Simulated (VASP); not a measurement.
The system is ThTe.

```
CELL_PARAMETERS angstrom
3.83800 0.00000 0.00000
0.00000 3.83800 0.00000
0.00000 0.00000 3.83800
ATOMIC_POSITIONS crystal
Th 0.50000 0.50000 0.50000
Te 0.00000 0.00000 0.00000
```

- Program: VASP 6.6.1
- Task: single point
- Functional: r2SCAN
- Potentials or basis: VASP PAW PBE potentials, release 64 (Th, Te)
- Cutoff: 900 eV
- k mesh: 10 × 10 × 10
- Occupations: gaussian, width 0.05 eV
- Spin: no spin polarisation

On this cell: pressure 1.7 GPa; largest force zero by symmetry; band gap on the k mesh none (metal or under the smearing width).

The same run follows on a disturbed copy (grid = ENCUT=900 k=10x10x10 ISMEAR=0 SIGMA=0.05 PREC=Accurate EDIFF=1e-08 LREAL=False ADDGRID=False LASPH=True; atoms moved at random, drawn with an rms of 0.1 Å):

```xyz
2
Lattice="3.8380 0.0000 0.0000 0.0000 3.8380 0.0000 0.0000 0.0000 3.8380" Properties=species:S:1:pos:R:3 pbc="T T T"
Th    1.9090    1.9731    1.8681
Te    0.0723   -0.0056   -0.0121
```

**Question.** What does the disturbed cell give?

**Answer.** The energy (extrapolated to zero smearing) moves by +12.7 meV/atom; pressure 2.0 GPa; largest force 0.473 eV/Å; band gap on the k mesh none (metal or under the smearing width).

Forces in eV/Å, atoms in the order of the input:
```
Th   0.356 -0.261  0.170
Te  -0.356  0.261 -0.170
```

Stress tensor (GPa, compression positive):
```
 1.98 -0.36  0.23
-0.36  1.99 -0.17
 0.23 -0.17  2.00
```

Caveats: the PAW data sets were made with another functional, which shifts forces and pressure a little; spin-orbit coupling is left out, which moves the levels of the heavy elements.

Of two timed runs behind this (r2SCAN single point; inputs of 2 atoms), the shorter took 4.4 min of wall time and the longer 30 min, on one MPI rank of Intel Xeon 6975P-C (Granite Rapids). Launch command: `mpirun -np 1 vasp_std > vasp.out`. The hosts were shared with other jobs, which can slow a run.
